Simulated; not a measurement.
**ScBi: response to a shear that moves c along a**

The task here is to estimate one member of a computed series from the others.

Computed with an electronic-structure code (DFT PBEsol, scalar-relativistic, plane waves, PAW, unless a step's input says otherwise).

**The structure to begin with**

It takes space group Fm-3m (No. 225, cubic). Conventional cell: a = 6.024 Å, b = 6.024 Å, c = 6.024 Å, α = 90.00°, β = 90.00°, γ = 90.00°. Around Sc (site symmetry m-3m) lie 6 Bi at 3.01 Å. Around Bi (site symmetry m-3m) lie 6 Sc at 3.01 Å.

Structure file:

```
CELL_PARAMETERS angstrom
0.00000 3.01210 3.01210
3.01210 0.00000 3.01210
3.01210 3.01210 0.00000
ATOMIC_POSITIONS crystal
Sc 0.50000 0.50000 0.50000
Bi 0.00000 0.00000 0.00000
```

The structure comes from the Materials Project (structure only).

Set-up of the first run:

(A quick probe on a coarse mesh, which set the mesh and smearing, is not shown.)

input.yaml reads:

```yaml
crystal:
  lattice:
    - [0.0, 3.0120973178, 3.0120973178]
    - [3.0120973178, 0.0, 3.0120973178]
    - [3.0120973178, 3.0120973178, 0.0]
  atoms:
    - { symbol: Sc, position: [0.5, 0.5, 0.5] }
    - { symbol: Bi, position: [0.0, 0.0, 0.0] }
basis:
  ecutwfc: 420
kpoints:
  mp_grid: { grid: [12, 12, 12] }
hamiltonian:
  xc: pbesol
scf:
  occupations: { method: gaussian, width: 0.1 }
output:
  forces: true
  stress: true
  eigenvalues: true
relax:
  adjacent_minimum: "off"
  f_tol: 0.005
  max_steps: 80
  cell: { stress_tol: 0.05 }
```

Started as:

```bash
> dft run input.yaml --threads 1 --pin off --max-ram 1331MiB --backend cpu --events-out ev --progress --plain --runs-dir out
```

Steps of the session up to this table: The relaxation; Reference cell for the strains; At +2.0 %; At +4.0 %; Strain +6.0 %; Strain +8.0 %; The cell strained by +12.0 %.

One table of the session follows, with a row left open; its other results are not shown here.

Lengths are those of the vectors of the cell that was run; stresses in GPa:

| strain (%) | ΔE (meV/atom) | c (Å) |
| --- | --- | --- |
| +0.0 | 0.0 | 5.940 |
| +2.0 | 0.7 | 5.942 |
| +4.0 | 2.8 | 5.945 |
| +6.0 | 6.2 | 5.951 |
| +8.0 | ? | ? |
| +12.0 | 24.0 | 5.983 |

Estimate the missing values for strain (%) = +8.0.

Worked estimate for «ΔE (meV/atom)». A straight line through the neighbours (6.0, 6.2) and (12.0, 24.0) gives 6.2 + (24.0 − 6.2) × (8.0 − 6.0) / (12.0 − 6.0) = 12.1; a parabola fitted to 3 rows on both sides gives 10.9.

As computed: ΔE (meV/atom): 10.9; c (Å): 5.959. In «ΔE (meV/atom)» the line misses by +1.2 and the parabola by 0.0.

ΔE is over the unstrained cell. Stress in GPa, positive in compression, on the Cartesian axes of the input. 

Wall times: PBEsol cell relaxation (2 atoms), 18 s; PBEsol single point (7 runs, 2 to 4 atoms), 1.4 to 37 s each. They ran on one thread (processor not recorded). Each time covers all that its run computed. The program was a development build.
